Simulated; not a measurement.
The system is HfS2.

```
Hf S
1.0
     3.63966    0.00000    0.00000
    -1.81983    3.15204    0.00000
     0.00000    0.00000    6.05556
Hf S
1 2
Direct
  0.00000 0.00000 0.00000
  0.33333 0.66667 0.23605
  0.66667 0.33333 0.76395
```

The cell is a database's computed one.

Below is the output of the program for this cell. Logs are shortened: lines on timing, memory, paths and dates and some standing lists are left out, and cuts for length are marked.

```text
Warning: RAYON_NUM_THREADS=2 ignored (pool sized by the plan → 2); use --threads N
Engine: dft, x86_64-unknown-linux-gnu
Pseudopotentials: kind: paw
Pseudopotential: Hf, paw, valence charge 26, recommended cutoff 420 eV (normal), Hf.paw
Pseudopotential: S, paw, valence charge 6, recommended cutoff 420 eV (normal), S.paw
Functional definition: PBE
  parameter kappa = 0.804
  parameter beta = 0.06672455060314922
  exchange = pbe_x(kappa = kappa, mu = beta*pi^2/3)
  correlation = pbe_c(beta = beta)
Crystal: 3 atoms, lattice volume = 69.472 Å³
Basis set: ecut = 420 eV, 1317 PW (Γ), exchange–correlation on 50×50×90 points (8 copies of the dense FFT grid, shifted against one another)
Bands: 23, of which v1, the nominal top of the filled ones, is band 19 counted from 1 (18 counted from 0)
Symmetry: 12 space group operations
Space group: P-3m1 (ITA 164), of the structure as read, at distance tolerance 4.1e-5 Å
k-points: 40 of 320
Non-local potential: Hf, projectors of the file, l = 0: 3, l = 1: 2, l = 2: 2, l = 3: 3
Non-local potential: S, projectors of the file, l = 0: 2, l = 1: 2, l = 2: 2
PAW form: soft (Blöchl's): semilocal exchange-correlation on the pseudo side does not see the compensation charge
PAW one-centre angular grid: Hf, 590 points (default); XC on 64 Gauss nodes
PAW one-centre angular grid: S, 110 points (default); XC on 64 Gauss nodes
Initial density: superposition of atomic densities (neutral atoms: chi_scale 0, normalization atom), corrected by the library's trained network
Initial wavefunctions: pseudopotential atomic-orbital guess
Functional: x = pbe(κ = 0.804, μ = 0.2195149727645171), c = pbe(β = 0.06672455060314922)
SCF iter   1: F=—  HF=-17530.187256 eV  |F-HF|=—  |Δ(HF+E_count)|=         —  Δρ=1.36e-3  dr2=6.39e-4  ethr=1.77e-3  ⟨swp⟩=6.0  Hψ=3959  notcnv=0
preconditioner: auto → Resta (q_TF=auto, 2.467 Å⁻¹)  ε∞=5.3  [insulator: Δε(μ)=1.197 eV  Ē_g=11.728 eV  σ=0.020 eV  W_gap=1.00  n_scr=22 (ndim 8)  ℏωp=24.4 eV  f_vac=0.109  D(μ)=0.00/eV (n_scr^D=0)  ε∞_Penn≈5.3]
SCF iter   2: F=—  HF=-17530.186718 eV  |F-HF|=—  |Δ(HF+E_count)|=   5.38e-4  Δρ=8.14e-4  dr2=2.62e-4  ethr=1.68e-6  ⟨swp⟩=2.9  Hψ=2093  notcnv=0
SCF iter   3: F=—  HF=-17530.187078 eV  |F-HF|=—  |Δ(HF+E_count)|=   3.60e-4  Δρ=1.73e-4  dr2=5.17e-5  ethr=6.89e-7  ⟨swp⟩=2.0  Hψ=1596  notcnv=0
SCF iter   4: F=—  HF=-17530.187035 eV  |F-HF|=—  |Δ(HF+E_count)|=   4.34e-5  Δρ=1.07e-4  dr2=2.05e-5  ethr=1.36e-7  ⟨swp⟩=2.9  Hψ=1967  notcnv=0
SCF iter   5: F=—  HF=-17530.187040 eV  |F-HF|=—  |Δ(HF+E_count)|=   5.85e-6  Δρ=7.43e-5  dr2=6.87e-6  ethr=5.40e-8  ⟨swp⟩=2.0  Hψ=1490  notcnv=0
SCF iter   6: F=—  HF=-17530.187041 eV  |F-HF|=—  |Δ(HF+E_count)|=   3.12e-7  Δρ=2.14e-5  dr2=5.00e-7  ethr=1.81e-8  ⟨swp⟩=2.0  Hψ=1495  notcnv=0
SCF iter   7: F=-17530.187041 eV  HF=-17530.187041 eV  |F-HF|=4.37e-11  |Δ(HF+E_count)|=   6.92e-7  Δρ=7.30e-6  dr2=7.27e-8  ethr=2.63e-10  ⟨swp⟩=3.1  Hψ=3904  notcnv=0
SCF 1 converged in 7 iterations: F = -17530.187041 eV  dr2 = 7.27e-8
  greatest PAW one-centre occupation: 0.999 electrons in one spin orbital (limit 2), on the Hf atom at site 0 (counted from 0), in its partial waves of l = 0
SCF converged after 7 iterations
Free energy (F): -17530.187041 eV
Harris-Foulkes:  -17530.187041 eV  (|F-HF|=4.37e-11)
Internal energy: -17530.187041 eV  (E = F + TS)
E sigma→0 (E₀):  -17530.187041 eV
Fermi energy:    9.020424 eV
--- Per-component energies (eV) ---
  E_band       = -229.907039
  E_kinetic    = 634.544630
  E_local      = -8468.096394  (includes V_loc(G=0)·N_el)
  E_nonlocal   = -1186.848053
  E_hartree    = 3908.111831
  E_xc         = -494.159272
  E_vxc        = -440.856699  (∫ρ·V_xc dr)
  E_paw        = -8127.435351  (= ΣΔE_a)
  E_vpaw       = 1415.139270  (= ΣTr[D̂ρ^β])
  E_aug_tail   = 0.000002  (compensation charges beyond the density's cutoff)
  E_ewald      = -3796.304433
  E_smearing   = -0.000000  (= −TS)
  E_closure    = 0.000000  (closes the sum)
  Σ components = -17530.187041   (vs F -17530.187041, Δ=0.00e0)
--- Forces (eV/Å), atoms counted from 1 ---
  atom   1  Hf     0.00000000     0.00000000     0.00000000
  atom   2  S      0.00000000    -0.00000000     0.21612591
  atom   3  S      0.00000000     0.00000000    -0.21612591
  max |Σ_I F_I| component: 3.16e-30 eV/Å
--- Stress (GPa, compression-positive) ---
        1.580135      -0.000000       0.000000
        0.000000       1.580135       0.000000
        0.000000       0.000000       2.419716
  P = ⅓ Tr σ = 1.8600 GPa (18.600 kbar)
--- Band table (eV; the first three rows and the last of 40) ---
  k-point 0: bands = ["-53.5234", "-22.2125", "-22.0987", "-22.0987", "-4.5860", "-3.6509", "-3.4814", "-3.4621", "-3.4621", "-3.4545", "-3.4545", "-3.4400", "-2.7397", "3.8715", "5.6558", "5.6558", "8.3617", "8.3850", "8.3850", "10.4402", "10.4402", "11.1242", "13.9357"]
  k-point 1: bands = ["-53.5234", "-22.2126", "-22.0987", "-22.0987", "-4.5372", "-3.6652", "-3.4814", "-3.4621", "-3.4621", "-3.4545", "-3.4545", "-3.4400", "-2.8162", "4.1195", "5.6646", "5.6646", "7.8465", "8.3541", "8.3541", "10.4299", "10.4299", "11.2552", "14.0991"]
  k-point 2: bands = ["-53.5234", "-22.2127", "-22.0987", "-22.0987", "-4.4454", "-3.6991", "-3.4814", "-3.4622", "-3.4622", "-3.4545", "-3.4545", "-3.4400", "-2.9394", "4.6450", "5.6790", "5.6790", "6.9994", "8.3047", "8.3047", "10.4132", "10.4132", "11.3659", "14.2774"]
  k-point 39: bands = ["-53.5165", "-22.2540", "-22.2021", "-22.1711", "-3.5758", "-3.5422", "-3.4704", "-3.4656", "-3.4641", "-3.4601", "-3.4454", "-3.0514", "-2.8452", "4.2768", "4.8782", "5.3373", "6.2535", "6.5710", "6.9023", "10.9259", "11.9226", "12.1505", "14.1359"]
```

Q: Write the input and the command behind it.

A: Single point with PBE, no spin polarisation. The files as run (others can give the same):

input.yaml
```yaml
crystal:
  lattice:
    - [3.63966418, 0.0, 0.0]
    - [-1.81983209, 3.1520416411, 0.0]
    - [0.0, 0.0, 6.05556247]
  atoms:
    - { symbol: Hf, position: [0.0, 0.0, 0.0] }
    - { symbol: S, position: [0.3333333333, 0.6666666667, 0.23604795] }
    - { symbol: S, position: [0.6666666667, 0.3333333333, 0.76395205] }
hamiltonian:
  xc: pbe
  pseudopotentials: { kind: paw }
kpoints:
  mp_grid: { grid: [8, 8, 5] }
scf:
  occupations: { method: gaussian, width: 0.02 }
output:
  forces: true
  stress: true
  eigenvalues: true
```

Potentials or basis: built-in PAW.
The run is started by
```bash
$ dft run input.yaml --threads 2 --pin off --max-ram 5632MiB --backend cpu --events-out ev --progress --plain --runs-dir out
```

Caveat: odd divisions of the mesh miss points on the zone boundary, where band edges often lie, so the gap on the mesh can be too wide; spin-orbit coupling is left out, which moves the levels of the heavy elements; this functional lacks dispersion, which binds the layers, so the pressure and a relaxed spacing across them are unreliable.

Cost: the PBE single point behind this (3 atoms in its input) needed 2.3 s of wall time on 2 threads of Intel Xeon at 2.7 GHz, with a peak memory of 0.4 GiB. The host was shared with other jobs. The program was a development build.
